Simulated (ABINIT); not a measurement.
A run of ABINIT 10.8.3 (patched build) is set up as follows.

Contents of run.abi:

```
# Pseudopotentials
pp_dirpath "./"
pseudos "Ta.LDA_PW-JTH.xml, C.LDA_PW-JTH.xml"

# Structure
acell 5.9409148474 5.9409148474 5.9409148474
rprim
     0.0000000000     0.7071067812     0.7071067812
     0.7071067812     0.0000000000     0.7071067812
     0.7071067812     0.7071067812     0.0000000000
ntypat 2
znucl 73 6
natom 2
typat 1 2
xred
     0.0000000000     0.0000000000     0.0000000000
     0.5000000000     0.5000000000     0.5000000000

# Plane-wave basis
ecut 20.0
pawecutdg 40.0

# k points
kptopt 1
ngkpt 13 13 13
nshiftk 1
shiftk 0.0 0.0 0.0

# Exchange and correlation
ixc 7

# Bands and occupations
nband 13
occopt 3
tsmear 0.00183747

# SCF cycle
nstep 100
tolvrs 1.0e-9

# Output
iomode 3
prtwf 0
prteig 0
prtebands 0
prtden 1
prtvha 1
prtvclmb 1
prtpot 1
```

Potentials or basis: JTH PAW LDA v2.0.

Command:

```bash
$ abinit run.abi > log 2>&1
```

**Question.** What does it give for the band gap on the k mesh?

**Answer.** None (metal or under the smearing width).

**Question.** What does it give for the pressure?

**Answer.** -8.2 GPa.

Spin-orbit coupling is left out, which matters for the levels of Ta.

Time and hardware: the LDA single point behind this (2 atoms in its input) took 24 s (wall time) on one thread of Arm Neoverse V1. The host was shared with other jobs, which can slow a run.
